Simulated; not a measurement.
WTe2: how the free axis answers a strain

WTe2, P6_3/mmc, a = 3.500 Å, c = 13.744 Å. This isn't the usual stable structure of the compound. The program: PBE+D3(BJ), PAW, 420 eV, Γ-centred 12×12×2 mesh on 6 atoms, Gaussian smearing 0.02 eV; no spin polarisation. Series: uniaxial strain along c, with a, b and atoms relaxed; x is the strain in per cent. y is the change of a in per cent of 3.500 Å.

| x (%) | y (%) |
| --- | --- |
| -3.0 | 0.35 |
| -2.0 | 0.21 |
| -1.0 | ? |
| 0.0 | 0.00 |
| 1.0 | -0.09 |
| 2.0 | -0.16 |
| 3.0 | -0.22 |

**Question.** Fit y = c1 x + c2 x² to the other rows, say what c1 measures, and predict the missing y.

**Answer.** Least squares on the rows shown. y = −0.09434 x + 0.007048 x². So −c1 = 0.094 is Poisson's ratio for this pair of axes. At x = -1.0 the fit asked for gives 0.10 %. The run gave 0.09 %, so the fit is 0.01 % too high, a small miss on the scale of the series.

An atom lies near a switch of its D3 coefficient C6 between reference coordination numbers, so the dispersion energy changes steeply there and can make or shift the minimum. Spin–orbit coupling is left out, which can shift energies with elements as heavy as these.

Run times: 14 of the runs behind this (inputs of 6 atoms) took 5 s to 1.7 min of wall time each (median 26 s), on one thread of Intel Xeon 6975P-C (Granite Rapids). Of these: PBE+D3(BJ) single point, 5 s; PBE+D3(BJ) cell relaxation (6 runs), 98 s to 1.7 min each. Each time covers all that its run computed. The hosts were shared, and the program was a development build.
